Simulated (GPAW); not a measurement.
Runs of GPAW 26.7.0 on AlCo3. The structure is cubic, space group Pm-3m (No. 221). The conventional cell has a = 3.575 Å, b = 3.575 Å, c = 3.575 Å, α = 90.00°, β = 90.00°, γ = 90.00°. Around Co (site symmetry 4/mmm) lie 8 Co at 2.53 Å and 4 Al at 2.53 Å. Al (site symmetry m-3m) is surrounded by 12 Co at 2.53 Å. The cell comes from a database or a generator and needn't be the stable form of this composition.

```tsv
task	level	U	cell	k mesh	band path	band points	optimizer	fmax	max steps	gap on the mesh (eV)	pressure (GPa)	moment (μB)	relaxed volume (Å³/atom)
band structure	PBEsol+U	Co d U = 8 eV	as given	8 × 8 × 8	GXMGRX,MR	100	-	-	-	-	32.3	5.92	-
relaxation of cell and atoms	PBEsol+D4	-	relaxed	6 × 6 × 6	-	-	BFGS	0.02 eV/Å	60	none	0.0	3.69	10.84
relaxation of cell and atoms	PBEsol	-	relaxed	6 × 6 × 6	-	-	BFGS	0.02 eV/Å	60	none	0.0	3.73	11.01
relaxation of cell and atoms	PBEsol+D3(BJ)+ATM	-	relaxed	6 × 6 × 6	-	-	BFGS	0.02 eV/Å	60	none	0.0	3.67	10.77
band structure	PBEsol+U	Co d U = 6 eV	as given	8 × 8 × 8	GXMGRX,MR	100	-	-	-	-	20.1	5.76	-
relaxation of cell and atoms	PBEsol+D3	-	relaxed	6 × 6 × 6	-	-	BFGS	0.02 eV/Å	60	none	-0.1	3.65	10.71
band structure	PBEsol	-	as given	8 × 8 × 8	GXMGRX,MR	100	-	-	-	-	-7.1	(b)	-
band structure	PBEsol+U	Co d U = 4 eV	as given	8 × 8 × 8	GXMGRX,MR	100	-	-	-	-	6.8	4.88	-
band structure	PBEsol+U	Co d U = 2 eV	as given	8 × 8 × 8	GXMGRX,MR	100	-	-	-	-	-0.2	4.63	-
band structure	PBEsol+U	Co d U = 3 eV	as given	8 × 8 × 8	GXMGRX,MR	100	-	-	-	-	4.2	(a)	-
relaxation of cell and atoms	PBEsol+D3(BJ)	-	relaxed	6 × 6 × 6	-	-	BFGS	0.02 eV/Å	60	none	0.0	3.65	10.71
band structure	PBEsol+U	Co d U = 1 eV	as given	8 × 8 × 8	GXMGRX,MR	100	-	-	-	-	-5.1	4.14	-
```

Alike in all rows: potentials or basis PAW data sets generated in the run's folder for this functional, pw; spin collinear, ferromagnetic start; cutoff (eV) 600; smearing fermi-dirac 0.05 eV.

Estimate the missing entries.

(a) 4.86; (b) 3.86.

Caveats: the U is typed as a test and isn't derived for this compound (some runs); each step starts from the last one's moments, so a moment once lost doesn't come back (some runs); the real-space grid changes only in steps as the cell moves (some runs); pairwise dispersion overbinds metals, which lowers pressure and volume (some runs); the pressure on the cell as given is tens of GPa (some runs).

A gap of «none» marks a metal or a gap under the smearing width.

Time and hardware: 12 timed runs behind this (inputs of 4 atoms) took 2.8 to 5.4 min of wall time each (median 4 min), on one thread of Arm Neoverse V1 or Arm Neoverse V2. For example: PBEsol cell relaxation, 2.8 min; PBEsol+D3(BJ) cell relaxation, 2.9 min; PBEsol+D3 cell relaxation, 2.9 min; PBEsol+D4 cell relaxation, 3 min; PBEsol band structure, 3.9 min; PBEsol+U band structure (6 runs), 4.2 to 5.4 min each. This isn't a like-for-like benchmark. The hosts were shared with other jobs.
